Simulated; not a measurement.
# Cd as a substitutional atom in several crystals

Calculated with a plane-wave PAW code (scalar-relativistic, PAW set soft_2), not measured. Atoms are relaxed in small periodic supercells at the host's cell. Formation energies are those of the neutral defect, with atoms from and to the elements' standard states and no corrections; they are left out where an element with a U changes, an open 4f shell is known to end too high at times, atoms moved far or the cell holds a carrier in a band. Distances are those to the atoms of the nearest element, out to 1.25 times the shortest (mean and range); atoms of other elements can lie among them. They are left out where the atom moved off its site or the cell is too small to hold the shell. Moments under 0.05 μB aren't shown.

| host | gap of the host (eV) | method | host atoms | formation energy (eV) | moment on the added atom (μB) | nearest element, host → defect (Å) | notes |
| --- | --- | --- | --- | --- | --- | --- | --- |
| Al2O3 (group 167), on Al | 6.0 | PBEsol | 40 | 8.15 | 0.13 | 6 O: 1.92 (1.86 to 1.97) → 2.14 (2.04 to 2.23) | a c |
| Al2O3 (group 167), on Al | 5.9 | PBE | 40 | 8.07 | 0.11 | 6 O: 1.93 (1.87 to 1.99) → 2.16 (2.06 to 2.26) | a c |
| MgO (group 225), on Mg | 4.6 | PBEsol | 32 | 4.23 | – | 6 O: 2.11 → 2.22 | a |
| MgO (group 225), on Mg | 4.5 | PBE | 32 | 4.24 | – | 6 O: 2.13 → 2.24 | a |
| AlN (group 186), on Al | 4.1 | PBEsol | 36 | 6.09 | 0.06 | 4 N: 1.89 → 2.14 (2.13 to 2.17) | a c |
| AlN (group 186), on Al | 4.0 | PBE | 36 | 6.11 | 0.05 | 4 N: 1.91 → 2.16 (2.16 to 2.18) | a c |
| Ga2O3 (group 12), on Ga | 2.2 | PBEsol | 40 | – | 0.11 | 6 O: 2.00 (1.94 to 2.08) → 2.19 (2.12 to 2.25) | b d |
| ZnS (group 216), on Zn | 2.1 | PBEsol | 32 | 0.54 | – | 4 S: 2.32 → 2.47 | a |

Notes: a, atoms kept the symmetry of the start, so a distorted state could lie lower; b, one start alone; c, the neutral cell has a partly filled level in the gap; d, the neutral cell holds a carrier in a band of the host.

Among the PBEsol rows the formation energy rises in the order ZnS (group 216), on Zn (0.54), MgO (group 225), on Mg (4.23), AlN (group 186), on Al (6.09), Al2O3 (group 167), on Al (8.15).

Caveats: small cells.

Timing: 42 of the runs behind this took 0.62 s to 3.7 min of wall time each (median 6.4 s), on 8 threads of various Arm Neoverse processors. Among them: PBE cell relaxation (3 runs, 2 to 10 atoms), 1.7 to 4 s each; PBE single point (3 runs, 32 to 40 atoms), 1.3 to 2.2 s each; PBEsol cell relaxation (5 runs, 2 to 10 atoms), 1.5 to 15 s each; PBE relaxation (5 runs, 32 to 40 atoms), 8.2 to 37 s each; PBE phonon run (2 runs), 6.6 to 54 s each; PBEsol phonon run (3 runs), 10 s to 3.7 min each. Each time covers all that its run computed. The machines were shared, so the times are rough. The program was a development build.
